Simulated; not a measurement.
What is wrong with this input? (Ga$_{2}$AsP)

Someone meant to compute Ga$_{2}$AsP with PBEsol, plane waves and PAW and wrote this input.

```yaml
crystal:
  lattice:
    - [1.965109438, 1.134556463, 6.4172648725]
    - [-1.965109438, 1.134556463, 6.4172648725]
    - [0.0, -2.2691129261, 6.4172648725]
  atoms:
    - { symbol: Ga, position: [0.9975557, 0.9975557, 0.9975557] }
    - { symbol: Ga, position: [0.50249104, 0.50249104, 0.50249104] }
    - { symbol: P, position: [0.62501978, 0.62501978, 0.62501978] }
    - { symbol: As, position: [0.12493347, 0.12493347, 0.12493347] }
total_charge: 1
basis:
  ecutwfc: 420
kpoints:
  mp_grid: { grid: [12, 12, 12] }
hamiltonian:
  xc: pbesol
scf:
  occupations: { method: fixed }
output:
  forces: true
  stress: true
  eigenvalues: true
```

Command:

```bash
dft run input.yaml --threads 1 --pin off --max-ram 2560MiB --backend cpu --events-out ev --progress --plain --runs-dir out
```

The program printed:

```text
Error: inconsistent input (scf.occupations.method, magnetization): a σ = 0 step fill (method: fixed, or a smearing width below the step floor) cannot realise an odd electron count (45) without a locked total moment — the per-k integer fill puts the same N_el/2 bands in each spin channel …
```

Task: Name the fault and the cure.

Result: The fault is a charge on a gapped cell under fixed occupations. An odd number of electrons can't fill whole bands in two equal spin channels. The cure is a smearing, or a spin lock.

Mended input, as a difference:

```diff
 scf:
-  occupations: { method: fixed }
+  occupations: { method: gaussian, width: 0.05 }
```

With the mended input the run converges and gives no gap, a pressure of 2.48 GPa.

The mended run took 43 s on 1 thread of Intel(R) Xeon(R) Platinum 8488C (Sapphire Rapids), with other jobs on the host, peak memory 0.62 GiB.